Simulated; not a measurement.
The system is CsBr.

```
Cs Br
1.0
     4.32562    0.00000    0.00000
     0.00000    4.32562    0.00000
     0.00000    0.00000    4.32562
Cs Br
1 1
Cartesian
  0.0000 0.0000 0.0000
  2.1628 2.1628 2.1628
```

The cell comes from a database or a generator and needn't be the stable form of this composition.

| Quantity | Value |
| --- | --- |
| Program | unnamed code |
| Task | relaxation of cell and atoms |
| Functional | PBEsol |
| Potentials or basis | all-electron LAPW, scalar-relativistic |
| Basis error allowed | 0.001 eV/atom |
| k mesh | 6 × 6 × 6 |
| Occupations | fermi-dirac, width 0.05 eV |
| Spin | no spin polarisation |

At the start: volume 40.47 Å³/atom.

Task: Where does the relaxation end?

Result: Over 5 steps the energy falls by 6.0 meV/atom and the volume is 38.19 Å³/atom (-5.6 %); space group Pm-3m (No. 221, to 0.05 Å).

The path:
```csv
step,energy change (eV),largest force (eV/Å),volume (Å³)
1,0.0000,0.0000,80.94
2,-0.0070,0.0000,79.24
3,-0.0119,0.0000,75.95
4,-0.0120,0.0000,76.38
5,-0.0120,0.0000,76.38
```

Final structure:
```
Cs Br
1.0
     4.24290    0.00000    0.00000
     0.00000    4.24290    0.00000
     0.00000    0.00000    4.24290
Cs Br
1 1
Direct
  0.00000 0.00000 0.00000
  0.50000 0.50000 0.50000
```

Timing: the PBEsol cell relaxation behind this (2 atoms in its input) took 12 s (wall time) on one thread of Arm Neoverse V2, with a peak memory of 0.25 GiB. Launch command: `dft run input.yaml --threads 1 --pin off --max-ram 3072MiB --backend cpu --events-out ev --progress --plain --runs-dir out`. The host was shared with other jobs. The program was a development build.
